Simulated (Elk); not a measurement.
Sb under changes of volume

One of the cells (30.206 Å³/atom); the others are scaled copies at fixed shape and fractional positions:

```xyz
2
Lattice="2.1542 1.2437 3.7580 -2.1542 1.2437 3.7580 0.0000 -2.4875 3.7580" Properties=species:S:1:pos:R:3 pbc="T T T"
Sb    0.0000    0.0000    8.6416
Sb    0.0000    0.0000    2.6324
```

| Quantity | Value |
| --- | --- |
| Program | Elk 11.2.3 (patched build) |
| Functional | PBEsol |
| Potentials or basis | APW+lo converged |
| rgkmax | 10 |
| k mesh | 8 × 8 × 8 |
| Occupations | fermi-dirac, width 0.05 eV |
| Spin | no spin polarisation |

| volume (Å³/atom) | energy over the lowest point (meV/atom) | largest force (eV/Å) |
| --- | --- | --- |
| 28.393 | ? | ? |
| 28.998 | 9.68 | 0.340 |
| 29.602 | 2.41 | 0.224 |
| 30.206 | 0.00 | 0.115 |
| 30.810 | 1.89 | 0.013 |
| 31.414 | 7.67 | 0.081 |
| 32.018 | 16.96 | 0.168 |

**Question.** What does the run at 28.393 Å³/atom give?

**Answer.** Energy over the lowest point 22.41 meV/atom; largest force 0.465 eV/Å.

Worked out: A Birch-Murnaghan fit of order 3 (a polynomial in V^(-2/3)) to the other rows has its minimum at 30.23 Å³/atom with B0 = V·E''(V) = 57 GPa and B' = 4.4 at fixed shape and positions, which overstates the stiffness. It gives 22.34 meV/atom at 28.393 Å³/atom, against the run's 22.41.

Energies are extrapolated to zero smearing.

Caveats: forces at this basis size can be off by some per cent; some core charge leaks from the spheres.

Timing: 7 timed runs behind this (PBEsol equation of state; inputs of 2 atoms) needed 99 s to 2 min of wall time each (median 1.8 min), on 2 threads of Arm Neoverse V2. Launch command: `OMP_NUM_THREADS=2 elk`. The hosts were shared with other jobs.
